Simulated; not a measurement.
A relaxation computed with an electronic-structure code, from input to last step.

```yaml
crystal:
  lattice:
    - [4.371, 0.0, 0.0]
    - [0.0, 4.371, 0.0]
    - [0.0, 0.0, 8.45]
  atoms:
    - { symbol: Sr, position: [0.0, 0.5, 0.2] }
    - { symbol: Sr, position: [0.5, 0.0, 0.8] }
    - { symbol: H, position: [0.0, 0.0, 0.0] }
    - { symbol: H, position: [0.5, 0.5, 0.0] }
    - { symbol: I, position: [0.0, 0.5, 0.7] }
    - { symbol: I, position: [0.5, 0.0, 0.3] }
basis:
  ecutwfc: 420
kpoints:
  mp_grid: { grid: [4, 4, 2] }
hamiltonian:
  xc: pbe
scf:
  occupations: { method: gaussian, width: 0.1 }
  lower_state_search: "off"
output:
  forces: true
  stress: true
  eigenvalues: true
relax:
  adjacent_minimum: "off"
  f_tol: 0.04
  max_steps: 70
  cell: { stress_tol: 0.4 }
```

```bash
dft run input.yaml --threads 1 --pin off --max-ram 2560MiB --backend cpu --events-out ev --progress --plain --runs-dir out
```

Method: DFT PBE, scalar-relativistic, plane waves, PAW.

Of 8 frames 8 are shown, positions in Å and forces in eV/Å; the SCF threshold varies from step to step. Steps run on the plane waves of an earlier cell, with a Pulay correction in the pressure. The basis is chosen afresh for the last frame, the zero of the energies, and at times for earlier ones too; energy and pressure can step there, also at an unchanged geometry. Where two frames share a geometry here, they differ by under 2 meV/atom and 0.3 GPa. The end is built of layers, and without a dispersion correction their distances are poorly fixed.

```xyz
6
Lattice="4.3710 0.0000 0.0000 0.0000 4.3710 0.0000 0.0000 0.0000 8.4500" Properties=species:S:1:pos:R:3:forces:R:3 pbc="T T T" step=1 free_energy_over_end_meV_per_atom=186.44 pressure_GPa=1.24
Sr    0.0000    2.1855    1.6900    0.0000    0.0000   -1.7621
Sr    2.1855    0.0000    6.7600    0.0000    0.0000    1.7621
H     0.0000    0.0000    0.0000    0.0000    0.0000    0.0000
H     2.1855    2.1855    0.0000    0.0000    0.0000    0.0000
I     0.0000    2.1855    5.9150    0.0000    0.0000   -1.0935
I     2.1855    0.0000    2.5350    0.0000    0.0000    1.0935
6
Lattice="4.4026 0.0000 0.0000 0.0000 4.4026 0.0000 0.0000 0.0000 8.3802" Properties=species:S:1:pos:R:3:forces:R:3 pbc="T T T" step=2 free_energy_over_end_meV_per_atom=57.50 pressure_GPa=0.06
Sr    0.0000    2.2013    1.4813    0.0000    0.0000   -1.0084
Sr    2.2013    0.0000    6.8989    0.0000    0.0000    1.0084
H     0.0000    0.0000    0.0000    0.0000    0.0000    0.0000
H     2.2013    2.2013    0.0000    0.0000    0.0000    0.0000
I     0.0000    2.2013    5.7549    0.0000    0.0000   -0.6261
I     2.2013    0.0000    2.6253    0.0000    0.0000    0.6261
6
Lattice="4.3628 0.0000 0.0000 0.0000 4.3628 0.0000 0.0000 0.0000 8.4363" Properties=species:S:1:pos:R:3:forces:R:3 pbc="T T T" step=3 free_energy_over_end_meV_per_atom=6.54 pressure_GPa=0.05
Sr    0.0000    2.1814    1.2919    0.0000    0.0000   -0.0662
Sr    2.1814    0.0000    7.1445    0.0000    0.0000    0.0662
H     0.0000    0.0000    0.0000    0.0000    0.0000    0.0000
H     2.1814    2.1814    0.0000    0.0000    0.0000    0.0000
I     0.0000    2.1814    5.6726    0.0000    0.0000   -0.0038
I     2.1814    0.0000    2.7637    0.0000    0.0000    0.0038
6
Lattice="4.3497 0.0000 0.0000 0.0000 4.3497 0.0000 0.0000 0.0000 8.5174" Properties=species:S:1:pos:R:3:forces:R:3 pbc="T T T" step=4 free_energy_over_end_meV_per_atom=5.42 pressure_GPa=0.11
Sr    0.0000    2.1749    1.2770    0.0000    0.0000    0.0300
Sr    2.1749    0.0000    7.2404    0.0000    0.0000   -0.0300
H     0.0000    0.0000    0.0000    0.0000    0.0000    0.0000
H     2.1749    2.1749    0.0000    0.0000    0.0000    0.0000
I     0.0000    2.1749    5.7333    0.0000    0.0000    0.0442
I     2.1749    0.0000    2.7841    0.0000    0.0000   -0.0442
6
Lattice="4.3291 0.0000 0.0000 0.0000 4.3291 0.0000 0.0000 0.0000 8.7317" Properties=species:S:1:pos:R:3:forces:R:3 pbc="T T T" step=5 free_energy_over_end_meV_per_atom=3.64 pressure_GPa=0.15
Sr    0.0000    2.1645    1.2676    0.0000    0.0000    0.1122
Sr    2.1645    0.0000    7.4641    0.0000    0.0000   -0.1122
H     0.0000    0.0000    0.0000    0.0000    0.0000    0.0000
H     2.1645    2.1645    0.0000    0.0000    0.0000    0.0000
I     0.0000    2.1645    5.9198    0.0000    0.0000    0.0601
I     2.1645    0.0000    2.8119    0.0000    0.0000   -0.0601
6
Lattice="4.3031 0.0000 0.0000 0.0000 4.3031 0.0000 0.0000 0.0000 9.0762" Properties=species:S:1:pos:R:3:forces:R:3 pbc="T T T" step=6 free_energy_over_end_meV_per_atom=1.68 pressure_GPa=0.19
Sr    0.0000    2.1515    1.2759    0.0000    0.0000    0.1291
Sr    2.1515    0.0000    7.8002    0.0000    0.0000   -0.1291
H     0.0000    0.0000    0.0000    0.0000    0.0000    0.0000
H     2.1515    2.1515    0.0000    0.0000    0.0000    0.0000
I     0.0000    2.1515    6.2312    0.0000    0.0000    0.0363
I     2.1515    0.0000    2.8450    0.0000    0.0000   -0.0363
6
Lattice="4.2915 0.0000 0.0000 0.0000 4.2915 0.0000 0.0000 0.0000 9.3280" Properties=species:S:1:pos:R:3:forces:R:3 pbc="T T T" step=7 free_energy_over_end_meV_per_atom=0.62 pressure_GPa=0.12
Sr    0.0000    2.1457    1.3027    0.0000    0.0000    0.0389
Sr    2.1457    0.0000    8.0253    0.0000    0.0000   -0.0389
H     0.0000    0.0000    0.0000    0.0000    0.0000    0.0000
H     2.1457    2.1457    0.0000    0.0000    0.0000    0.0000
I     0.0000    2.1457    6.4604    0.0000    0.0000   -0.0049
I     2.1457    0.0000    2.8676    0.0000    0.0000    0.0049
6
Lattice="4.2915 0.0000 0.0000 0.0000 4.2915 0.0000 0.0000 0.0000 9.3280" Properties=species:S:1:pos:R:3:forces:R:3 pbc="T T T" step=8 free_energy_over_end_meV_per_atom=0.00 pressure_GPa=0.14
Sr    0.0000    2.1457    1.3027    0.0000    0.0000    0.0385
Sr    2.1457    0.0000    8.0253    0.0000    0.0000   -0.0385
H     0.0000    0.0000    0.0000    0.0000    0.0000    0.0000
H     2.1457    2.1457    0.0000    0.0000    0.0000    0.0000
I     0.0000    2.1457    6.4604    0.0000    0.0000   -0.0049
I     2.1457    0.0000    2.8676    0.0000    0.0000    0.0049
```

Time: 42 s on 1 thread of Arm Neoverse V2 (shared host), peak memory 0.4 GiB.

The k mesh is coarse.